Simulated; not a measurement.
**VS (P6_3/mmc): zero-pressure volume and bulk modulus with rPW86-PBE + rVV10**

An exercise on one series of results from a longer session: the logs are not shown, and one member is left open.

Program: an electronic-structure code. Level of theory: DFT rPW86-PBE + rVV10, scalar-relativistic, plane waves, PAW. These are calculated values, not measurements.

2 further runs of the same task are left out: 2 set aside as unsound or not needed. Runs told in other sessions of the task aren't counted.

### Starting point

The structure is hexagonal, space group P6_3/mmc (No. 194). The conventional cell has a = 3.230 Å, b = 3.230 Å, c = 6.185 Å, α = 90.00°, β = 90.00°, γ = 120.00°. Around V (site symmetry -3m) lie 6 S at 2.42 Å. S (site symmetry -6m2) is surrounded by 6 V at 2.42 Å.

Structure file:

```cif
data_structure
_symmetry_space_group_name_H-M 'P 1'
_symmetry_Int_Tables_number 1
_cell_length_a 3.2301
_cell_length_b 3.2301
_cell_length_c 6.1855
_cell_angle_alpha 90.000
_cell_angle_beta 90.000
_cell_angle_gamma 120.000
_cell_volume 55.89
loop_
_atom_site_label
_atom_site_type_symbol
_atom_site_fract_x
_atom_site_fract_y
_atom_site_fract_z
_atom_site_occupancy
V1 V 0.00000 0.00000 0.00000 1
V2 V 0.00000 0.00000 0.50000 1
S1 S 0.33333 0.66667 0.25000 1
S2 S 0.66667 0.33333 0.75000 1
```

At PBE, an earlier run found -7.18 GPa for this cell of 13.972 Å³/atom (8×8×4 mesh), metallic, no moment left. The cell is stretched at this level.

The first run:

Contents of input.yaml:

```yaml
crystal:
  lattice:
    - [3.2300654828, -1.0e-10, 0.0]
    - [-1.6150327413, 2.797318764, 0.0]
    - [0.0, 0.0, 6.1854749679]
  atoms:
    - { symbol: V, position: [0.0, 0.0, 0.0], spin: 0.05 }
    - { symbol: V, position: [0.0, 0.0, 0.5], spin: 0.05 }
    - { symbol: S, position: [0.3333333333, 0.6666666667, 0.25] }
    - { symbol: S, position: [0.6666666667, 0.3333333333, 0.75] }
basis:
  ecutwfc: 420
  ecutrho_ratio: 4
kpoints:
  mp_grid: { grid: [8, 8, 4] }
hamiltonian:
  xc: { exchange: rpw86, correlation: pbe }
  dispersion: rvv10
scf:
  occupations: { method: gaussian, width: 0.05 }
output:
  forces: true
  stress: true
  eigenvalues: true
  populations: true
magnetization:
  spin_polarized: true
relax:
  f_tol: 0.02
  max_steps: 40
  cell: { stress_tol: 0.2, fix: [volume] }
checkpoint:
  read: start.run
  write: ck
  compress: false
  write_wavefunctions: false
  write_every: 100000
```

start.run holds the state of a PBE run on this cell.

Run with:

```
$ dft run input.yaml --threads 4 --pin off --max-ram 8192MiB --backend cpu --events-out ev --progress --plain --runs-dir out
```

Steps of the session up to this table: At the given cell; Stepping to 13.733 Å³/atom; Volume × 0.98 of the new zero; Volume × 1.02 of the new zero; Volume × 0.96 of the new zero; Volume × 1.04 of the new zero.

One table of the session follows, with a row left open; its other results are not shown here.

It belongs to the step «Energy and pressure against volume». 

| volume (Å³/atom) | energy (meV/atom) | pressure (GPa) |
| --- | --- | --- |
| 13.184 | 10.56 | 6.54 |
| 13.459 | 2.45 | 3.05 |
| 13.733 | 0.00 | -0.09 |
| 14.008 | ? | ? |
| 14.283 | 9.82 | -5.43 |

Q: Estimate the row for volume (Å³/atom) = 14.008 from the others.

Worked estimate for «energy (meV/atom)». A straight line through the neighbours (13.733, 0.00) and (14.283, 9.82) gives 0.00 + (9.82 − 0.00) × (14.008 − 13.733) / (14.283 − 13.733) = 4.91; a parabola fitted to 3 rows on both sides gives 2.45.

**Answer.** energy (meV/atom): 2.63; pressure (GPa): -2.90. In «energy (meV/atom)» the line misses by +2.28 and the parabola by -0.18.

Limits of these values: Warnings in the runs' records: seeded moment not kept.

Run times: 7 of the runs behind this (inputs of 4 atoms) took 3.5 to 7.9 s of wall time each (median 7.7 s), on 4 threads of Arm Neoverse V1. For example: PBE fixed-volume relaxation, 6.9 s. The hosts were shared with other jobs. The program was a development build.
